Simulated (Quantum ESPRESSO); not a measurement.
**SnS: dielectric tensor and Born charges under several settings**

```
CELL_PARAMETERS angstrom
2.07400 -5.74000 0.00000
2.07400 5.74000 0.00000
0.00000 0.00000 4.17700
ATOMIC_POSITIONS crystal
Sn 0.12000 0.88000 0.75000
Sn 0.88000 0.12000 0.25000
S 0.34900 0.65100 0.75000
S 0.65100 0.34900 0.25000
```

Measurements of this composition are mostly on another form, of space group No. 62.

All runs used Quantum ESPRESSO 7.5; k mesh 4 × 4 × 4, shifted; given cell; no spin polarisation; cutoff 980 eV; occupations smeared at first, fixed for the response.

```csv
level,potentials,pressure (GPa),sum of the Born charges (e)
LDA,PseudoDojo 0.4.1 SR LDA standard,-5.8,-0.19
PBEsol,PseudoDojo 0.4.1 SR PBEsol standard,?,?
WC,PseudoDojo 0.4.1 SR PBE standard,-4.0,-0.18
```

Q: What stands in the row left open?

A: Pressure -4.3 GPa; sum of the Born charges -0.17 e.

Caveats: the cell is more than 3 GPa from zero pressure, which shifts response properties; the cell was measured hot, at 905 K; the potentials were made for another functional, which shifts forces and pressure (some runs).

For the row left open. Caveat: the mesh is thin for the dielectric tensor, Born charges and intensities, which usually come out too large; the cell is more than 3 GPa from zero pressure, which shifts response properties; the Born charges break their sum rule by 0.17 e, a sign of too thin a mesh; the cell was measured hot, at 905 K.

Timing: 3 timed runs behind this (inputs of 4 atoms) took 16 to 17 min of wall time each, on one thread of Intel Xeon Platinum 8259CL (Skylake/Cascade Lake). The hosts were shared, so the times are rough.
